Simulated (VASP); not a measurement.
Here is a VASP 6.6.1 calculation.

INCAR

```
PREC     = Accurate       # precision mode
ENCUT    = 520            # plane-wave cutoff, eV
EDIFF    = 1E-6           # SCF threshold, eV
ISMEAR   = 0              # smearing method
SIGMA    = 0.15           # smearing width, eV
LREAL    = False          # projectors in reciprocal space
LASPH    = True           # aspherical terms in the spheres
NELM     = 80             # most SCF steps
ALGO     = Normal         # electronic algorithm
ISIF     = 2              # what is computed and relaxed
LWAVE    = False          # write WAVECAR
LCHARG   = False          # write CHGCAR
GGA      = PE             # functional
IVDW     = 12             # dispersion correction
NBANDS   = 8              # bands
```

KPOINTS

```
regular mesh
0
Gamma
  22 22 22
```

The input POSCAR:

```
Si
1.0
    0.0000000000      1.9108305409      2.0063720679
    1.9108305409      0.0000000000      2.0063720679
    1.9108305409      1.9108305409      0.0000000000
Si
1
Direct
    0.0000000000      0.0000000000      0.0000000000
```

Potentials or basis: VASP PAW PBE potentials, release 64 (Si).

Launch:

```bash
$ cat potpaw_PBE.64/Si/POTCAR > POTCAR
$ mpirun -np 1 vasp_std > vasp.out
```

Predict the band gap on the k mesh.

zero (bands 2 and 3 overlap by 14.46 eV).

What does it give for the dispersion energy per atom?

-0.423 eV.

Predict the pressure.

-5.8 GPa.

Stress tensor (GPa, compression positive):
```
-6.37  0.00  0.00
 0.00 -6.37  0.00
 0.00  0.00 -4.56
```

Caveat: the cell differs from its parent crystal (strain +0.0500 x Voigt [0, 0, 1, 0, 0, 0]); the cell stands under tension.

Cost: the PBE+D3(BJ) single point behind this took 81 s on one MPI rank of Intel Xeon 8259CL. The host was shared with other jobs.
